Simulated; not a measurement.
GaP: the change of force along direction and energy change with displacement

Results calculated with an electronic-structure code, not measured. All atoms of one element of a crystal moved along a line, all else fixed, by plane-wave density functional theory with PAW datasets, free energies less that of the undisturbed cell, pressure positive in compression; scalar-relativistic.

The cell before atoms are moved (space group P6_3mc, No. 186):
```
CELL_PARAMETERS angstrom
3.88110 0.00000 0.00000
-1.94060 3.36110 0.00000
0.00000 0.00000 6.39370
ATOMIC_POSITIONS crystal
Ga 0.66670 0.33330 0.50000
Ga 0.33330 0.66670 0.00000
P 0.66670 0.33330 0.87400
P 0.33330 0.66670 0.37400
```

Settings of every row: functional PBE; dispersion none; spin none; wave cutoff 420 eV; k mesh 9x9x4; occupations gaussian; smearing width 0.05 eV; k shift 0x0x0; start relaxed; moved element Ga; direction 0, 0, 1 Cartesian unit vector.

Limits: odd k mesh can miss points on the zone edge; the cell comes from a prototype or a list of computed structures and needn't be the stable phase.

```csv
row,displacement (Å),force along direction (eV/Å summed over the moved atoms),energy change (eV a cell),pressure (GPa)
1,-0.1,1.5442,0.0822,0.434
2,-0.075,1.2134,0.0476,0.29
3,-0.05,0.8466,0.0218,0.173
4,0,0.0006,0,0.039
5,0.025,-0.4806,0.0059,0.029
6,0.075,?,?,?
7,0.1,-2.175,0.1031,0.281
```

Question: what force along direction and energy change should row 6 give?

Worked fit of force along direction. Take t = displacement, in Å. The shown rows have t = -0.1, -0.075, -0.05, 0, 0.025, 0.1. Least squares give force along direction = 0.00029 − 18.576 × t − 31.658 × t² eV/Å summed over the moved atoms; a straight line predicts inner rows, each left out in turn, worse (root mean square 0.13 against 0.0038 eV/Å summed over the moved atoms). The rows lie off it by 0.0029, -0.0020, -0.0033, 0.0003, 0.0033, -0.0011 (root mean square 0.0024 eV/Å summed over the moved atoms), a smooth pattern that one more power would take up: the form is only approximate. The withheld row has t = 0.075, so the fit gives 0.00029 − 18.576 × (0.075) − 31.658 × (0.075)² = -1.5710 eV/Å summed over the moved atoms.

The calculation gave -1.5668 eV/Å summed over the moved atoms. The fit lies 0.0042 eV/Å summed over the moved atoms (0.11 % of the column's range) below it; its largest miss of a shown row is 0.0033 eV/Å summed over the moved atoms.

Worked fit of energy change. Take t = displacement, in Å. The shown rows have t = -0.1, -0.075, -0.05, 0, 0.025, 0.1. Least squares give energy change = 0.00035 + 0.0888 × t + 9.3 × t² eV a cell; a straight line predicts inner rows, each left out in turn, worse (root mean square 0.04 against 0.003 eV a cell). The rows lie off it by -0.0023, 0.0016, 0.0026, -0.0003, -0.0025, 0.0009 (root mean square 0.0019 eV a cell), a smooth pattern that one more power would take up: the form is only approximate. The withheld row has t = 0.075, so the fit gives 0.00035 + 0.0888 × (0.075) + 9.3 × (0.075)² = 0.0593 eV a cell.

The calculation gave 0.0564 eV a cell. The fit lies 0.0029 eV a cell (5.1 % of the value, 2.8 % of the column's range) above it; its largest miss of a shown row is 0.0026 eV a cell.

The other values of row 6: pressure 0.145 GPa.
